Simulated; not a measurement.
# KCdN3O6: pressure and gap against volume

A database entry relaxed whole under r2SCAN (R3):

```
K Cd N O
1.0
     3.79466    2.19085    3.01237
    -3.79466    2.19085    3.01237
     0.00000   -4.38169    3.01237
K Cd N O
1 1 3 6
Direct
  0.63502 0.63502 0.63502
  0.10853 0.10853 0.10853
  0.11942 0.17359 0.56501
  0.56501 0.11942 0.17359
  0.17359 0.56501 0.11942
  0.92317 0.15815 0.69175
  0.69175 0.92317 0.15815
  0.15815 0.69175 0.92317
  0.32135 0.17608 0.68602
  0.68602 0.32135 0.17608
  0.17608 0.68602 0.32135
```

The cell was scaled uniformly, its shape held, and the atoms relaxed at each volume with plane-wave PAW DFT (r2SCAN, 500 eV, 6×6×6 Γ-centred mesh, fermi-dirac occupations of width 0.020 eV; no spin, no spin-orbit coupling). One row is withheld.

| volume (Å³/atom) | energy over the lowest (meV/atom) | pressure (GPa) | gap over mesh and path (eV) |
| --- | --- | --- | --- |
| 12.840 | 6.1 | 2.56 | 2.567 |
| 13.114 | 2.6 | 1.60 | 2.607 |
| 13.387 | ? | ? | ? |
| 13.660 | 0.0 | 0.00 | 2.681 |
| 13.933 | 0.6 | -0.68 | 2.716 |
| 14.206 | 2.2 | -1.27 | 2.745 |
| 14.480 | 4.8 | -1.76 | 2.770 |

**Question.** Fit the pressures of the other rows to the third-order Birch-Murnaghan form.

**Answer.** With f = [(V₀/V)^(2/3) − 1]/2 and P = 3B₀f(1 + 2f)^(5/2)[1 + 3(B₀′ − 4)f/2], least squares gives V₀ = 13.66 Å³ an atom, B₀ = 35.3 GPa and B₀′ = 5.3; the rows miss the fit by 0.01 GPa. The slope of the energies differs from these pressures by less than 0.05 GPa.

**Question.** How does the gap move with volume?

**Answer.** A parabola in ln(V/V₀) through the other rows has the slope dE_g/d ln V = +1.7 eV at V₀, so by B₀ the gap moves by -48 meV a GPa at this fixed shape: it narrows under pressure.

**Question.** What does the withheld row hold?

**Answer.** The fit gives 0.74 GPa at 13.387 Å³; the run gave 0.74 GPa and 0.6 meV an atom. Its gap is 2.643 eV, against 2.647 eV from the parabola.

Caveats: the shape of the cell was held, so B₀ is an upper bound where the axes differ in stiffness; 0 K, fixed nuclei; the symmetry was kept, and this need not be the phase that is stable at 0 K; one mesh for all volumes; r2SCAN gaps lie as a rule under measured ones; the slope of the gap can be off by tens of per cent, more where shallow d levels or spin-orbit coupling act on the edges; pressure is positive in compression.

Time and hardware: 8 timed runs behind this (inputs of 11 atoms) needed 39 s to 2.5 min of wall time each (median 91 s), on 4 threads of Intel Xeon Platinum 8375C (Ice Lake). Launch command: `dft run input.yaml --threads 4 --pin off --max-ram 10240MiB --backend cpu --events-out ev --progress --plain --runs-dir out`. The hosts were shared, and the program was a development build.
